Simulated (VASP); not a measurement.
Something may be wrong with this VASP 6.6.1 calculation of NbRu3.

The input run.py:

```python
from ase.calculators.vasp import Vasp
from ase.dft.bandgap import bandgap
from ase.io import read

atoms = read('NbRu3.cif', primitive_cell=True, subtrans_included=False)
calc = Vasp(
    directory='calc',
    xc='pbe',
    pp='PBE',
    setups='recommended',
    prec='Accurate',
    encut=520,
    ediff=1e-06,
    ismear=1,
    sigma=0.1,
    lreal=False,
    lasph=True,
    nelm=50,
    algo='Damped',
    isif=2,
    lwave=False,
    lcharg=False,
    lnoncollinear=True,
    lorbit=11,
    lsorbit=True,
    gga_compat=False,
    lmaxmix=4,
    ivdw=4,
    time=4.0,
    kpts=[5, 5, 5],
    gamma=True,
)
atoms.calc = calc

print('energy (eV):', atoms.get_potential_energy())
print('free energy (eV):', atoms.get_potential_energy(force_consistent=True))
print('forces (eV/A):')
print(atoms.get_forces())
print('stress (eV/A^3, Voigt):', atoms.get_stress())
print('Fermi level (eV):', calc.get_fermi_level())
gap, top, bottom = bandgap(calc)
print('band gap (eV):', gap, 'from (spin, k, band)', top, 'to', bottom)
```

NbRu3.cif

```cif
data_NbRu3
_cell_length_a 3.88511099
_cell_length_b 3.88511099
_cell_length_c 3.88511099
_cell_angle_alpha 90.00000000
_cell_angle_beta 90.00000000
_cell_angle_gamma 90.00000000
_space_group_name_H-M_alt 'Pm-3m'
_space_group_name_Hall '-P 4 2 3'
_space_group_IT_number 221
loop_
_space_group_symop_operation_xyz
'x,y,z'
'-x,-y,-z'
'-y,x,z'
'y,-x,-z'
'-x,-y,z'
'x,y,-z'
'y,-x,z'
'-y,x,-z'
'x,-y,-z'
'-x,y,z'
'-y,-x,-z'
'y,x,z'
'-x,y,-z'
'x,-y,z'
'y,x,-z'
'-y,-x,z'
'z,x,y'
'-z,-x,-y'
'z,-y,x'
'-z,y,-x'
'z,-x,-y'
'-z,x,y'
'z,y,-x'
'-z,-y,x'
'-z,x,-y'
'z,-x,y'
'-z,-y,-x'
'z,y,x'
'-z,-x,y'
'z,x,-y'
'-z,y,x'
'z,-y,-x'
'y,z,x'
'-y,-z,-x'
'x,z,-y'
'-x,-z,y'
'-y,z,-x'
'y,-z,x'
'-x,z,y'
'x,-z,-y'
'-y,-z,x'
'y,z,-x'
'-x,-z,-y'
'x,z,y'
'y,-z,-x'
'-y,z,x'
'x,-z,y'
'-x,z,-y'
loop_
_atom_site_label
_atom_site_type_symbol
_atom_site_symmetry_multiplicity
_atom_site_Wyckoff_symbol
_atom_site_fract_x
_atom_site_fract_y
_atom_site_fract_z
_atom_site_occupancy
Ru1 Ru 3 c 0.5000000000 0.0000000000 0.5000000000 1
Nb1 Nb 1 a 0.0000000000 0.0000000000 0.0000000000 1
```

Potentials or basis: VASP PAW PBE potentials, release 64 (Ru_pv, Nb_sv).

The run is started by

```sh
$ python run.py
```

Output:

```text

```

OUTCAR:

```text
ENCUT = 520.000000
   EDIFF = 1.00e-06
   GGA = PE
[... 264 lines left out ...]
  free energy    TOTEN  =      2672.26791189 eV

  energy without entropy =     2672.26825806  energy(sigma->0) =     2672.26802728
```

Task: What happened, and what is wrong with the input?

Result: The calculation hadn't finished when its time ran out. The input holds a flaw that was put in on purpose: damping step far too long (ALGO = Damped; TIME = 4).

Timing: the VASP run behind this (4 atoms in its input) was stopped at its time limit after 5 min of wall time on one MPI rank of Intel Xeon Platinum 8559C (Emerald Rapids). The host was shared, so the time is rough.
